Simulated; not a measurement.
**FeBiO3: magnetic order and moments**

An exercise on one series of results from a longer session: the logs are not shown, and one member is left open.

Method: DFT PBE, scalar-relativistic, plane waves, PAW.

2 further runs of the same task are left out: 1 that didn't finish, 1 set aside as unsound or not needed.

**The system as given**

Symmetry: R-3m, No. 166, trigonal system. Conventional cell: a = 5.569 Å, b = 5.569 Å, c = 6.893 Å, α = 90.00°, β = 90.00°, γ = 120.00°. Fe (site symmetry -3m) has 6 O at 1.98 Å as nearest neighbours. Bi (site symmetry -3m) is surrounded by 12 O at 2.78 to 2.80 Å. O (site symmetry 2/m) is surrounded by 2 Fe at 1.98 Å and 4 Bi at 2.78 to 2.80 Å.

Structure file:

```
Fe Bi O
1.0
     2.78471    1.60775    2.29756
    -2.78471    1.60775    2.29756
     0.00000   -3.21551    2.29756
Fe Bi O
1 1 3
Direct
  0.50000 0.50000 0.50000
  0.00000 0.00000 0.00000
  0.00000 0.50000 0.50000
  0.50000 0.00000 0.50000
  0.50000 0.50000 0.00000
```

Source of the structure: the Crystallography Open Database. It is taken as it stands there.

**The base input**

Contents of input.yaml:

```yaml
crystal:
  lattice:
    - [2.7847129561, 1.6077547748, 2.2975620489]
    - [-2.7847129561, 1.6077547748, 2.2975620489]
    - [0.0, -3.2155095497, 2.2975620489]
  atoms:
    - { symbol: Fe, position: [0.5, 0.5, 0.5], spin: 3.15 }
    - { symbol: Bi, position: [0.0, 0.0, 0.0] }
    - { symbol: O, position: [0.0, 0.5, 0.5] }
    - { symbol: O, position: [0.5, 0.0, 0.5] }
    - { symbol: O, position: [0.5, 0.5, 0.0] }
basis:
  ecutwfc: 420
kpoints:
  mp_grid: { grid: [12, 12, 12] }
hamiltonian:
  xc: pbe
scf:
  occupations: { method: gaussian, width: 0.1 }
output:
  forces: true
  stress: true
  eigenvalues: true
  populations: true
magnetization:
  spin_polarized: true
```

It was run beforehand and gave: -3715.3965 eV/atom at zero smearing, pressure -9.56 GPa, largest force 0.000 eV/Å, no gap on the mesh, site moments Fe +2.80, O +0.09 (×3) μB, in 13 SCF cycles and 78 s.

The first run:

Contents of input.yaml:

```yaml
crystal:
  lattice:
    - [2.7847129561, 1.6077547748, 2.2975620489]
    - [-2.7847129561, 1.6077547748, 2.2975620489]
    - [0.0, -3.2155095497, 2.2975620489]
  atoms:
    - { symbol: Fe, position: [0.5, 0.5, 0.5] }
    - { symbol: Bi, position: [0.0, 0.0, 0.0] }
    - { symbol: O, position: [0.0, 0.5, 0.5] }
    - { symbol: O, position: [0.5, 0.0, 0.5] }
    - { symbol: O, position: [0.5, 0.5, 0.0] }
basis:
  ecutwfc: 420
kpoints:
  mp_grid: { grid: [12, 12, 12] }
hamiltonian:
  xc: pbe
scf:
  occupations: { method: gaussian, width: 0.1 }
  lower_state_search: "off"
output:
  forces: true
  stress: true
  eigenvalues: true
```

The run is started by

```bash
> dft run input.yaml --threads 1 --pin off --max-ram 2560MiB --backend cpu --events-out ev --progress --plain --runs-dir out
```

Steps of the session up to this table: Magnetic start: no spin polarisation; Start: ferromagnetic; Start: large parallel starting moments; Magnetic start: antiferromagnetic, doubled cell, propagation vector (0, 0, 1/2); Start: antiferromagnetic, doubled cell, propagation vector (0, 1/2, 1/2); Start: antiferromagnetic, doubled cell, propagation vector (1/2, 1/2, 1/2); Magnetic start: small parallel starting moments.

One of the session's tables, all rows but one given; the rest of the session is left out.

It belongs to the step «Which state is lowest». 

```
                                                              start  energy above the lowest (meV/atom)  pressure (GPa)
                                                      ferromagnetic                                0.00            -9.6
                                    large parallel starting moments                                0.00            -9.6
                                    small parallel starting moments                                0.00            -9.6
antiferromagnetic, doubled cell, propagation vector (1/2, 1/2, 1/2)                                   ?               ?
    antiferromagnetic, doubled cell, propagation vector (0, 0, 1/2)                                18.5            -6.7
  antiferromagnetic, doubled cell, propagation vector (0, 1/2, 1/2)                                26.0            -4.6
                                                            no spin                                 158           -17.2
```

Q: Estimate the row for antiferromagnetic, doubled cell, propagation vector (1/2, 1/2, 1/2) from the others.

As computed: energy above the lowest (meV/atom): 11.6; pressure (GPa): -3.1. In the column «energy above the lowest (meV/atom)» it lies between small parallel starting moments (0.00) and antiferromagnetic, doubled cell, propagation vector (0, 0, 1/2) (18.5).

Limits of these values: Without a U such compounds often come out metallic though many are antiferromagnetic insulators.

Cost: 8 of the runs behind this (PBE single point; inputs of 5 to 10 atoms) took 8.4 s to 2.1 min of wall time each (median 39 s), on one thread of Intel Xeon 6975P-C (Granite Rapids) or Intel Xeon Platinum 8488C (Sapphire Rapids). The hosts were shared, so the times are rough. The program was a development build.
